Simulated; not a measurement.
## Ba$_{2}$HN: do energies and stresses tell the same story?

Level of theory: DFT PBE, scalar-relativistic, plane waves, PAW.

Settings: cutoff 420 eV, Γ-centred mesh 9×9×9 on the computed 4-atom cell, Gaussian smearing of 0.02 eV; no spin polarisation.

Relaxed cell: R-3m, a = 4.023 Å, b = 4.023 Å, c = 20.738 Å, α = 90.00°, β = 90.00°, γ = 120.00°, 4 atoms in the primitive cell.

Energies at zero smearing and pressures from the stress tensor, at volumes with shape and atoms relaxed:
```json
{"V (Å³/atom)": "21.311", "E − E(first) (meV/atom)": "0.00", "P (GPa)": "5.46"}
{"V (Å³/atom)": "22.038", "E − E(first) (meV/atom)": "-20.83", "P (GPa)": "3.78"}
{"V (Å³/atom)": "22.764", "E − E(first) (meV/atom)": "-34.60", "P (GPa)": "2.33"}
{"V (Å³/atom)": "23.491", "E − E(first) (meV/atom)": "-42.31", "P (GPa)": "1.09"}
{"V (Å³/atom)": "24.218", "E − E(first) (meV/atom)": "-44.81", "P (GPa)": "0.03"}
{"V (Å³/atom)": "24.944", "E − E(first) (meV/atom)": "-42.79", "P (GPa)": "-0.89"}
{"V (Å³/atom)": "25.671", "E − E(first) (meV/atom)": "-36.91", "P (GPa)": "-1.69"}
{"V (Å³/atom)": "26.639", "E − E(first) (meV/atom)": "-23.95", "P (GPa)": "-2.57"}
```

Check P = −dE/dV between neighbouring volumes, and get the bulk modulus from the pressures alone.

With 1 eV/Å³ = 160.2 GPa:
| middle V (Å³/atom) | −ΔE/ΔV (GPa) | mean P (GPa) |
| --- | --- | --- |
| 21.675 | 4.593 | 4.618 |
| 22.401 | 3.037 | 3.055 |
| 23.128 | 1.701 | 1.711 |
| 23.854 | 0.550 | 0.562 |
| 24.581 | -0.445 | -0.431 |
| 25.307 | -1.296 | -1.290 |
| 26.155 | -2.143 | -2.130 |

The two differ by 0.02 GPa at most. The mean of two end pressures misses the average over a step by about ΔV² P″/12, up to 0.02 GPa here; with that taken off 0.00 GPa remains. Around V = 24.218 Å³/atom, the two neighbours give B = −V ΔP/ΔV = 24.218 × 1.99 / 1.453 = 33.1 GPa, against B0 = 32.9 GPa from the Birch–Murnaghan fit of the energies.

Cost: 9 runs of about 6 core-minutes in all, on Arm Neoverse V2 (shared hosts).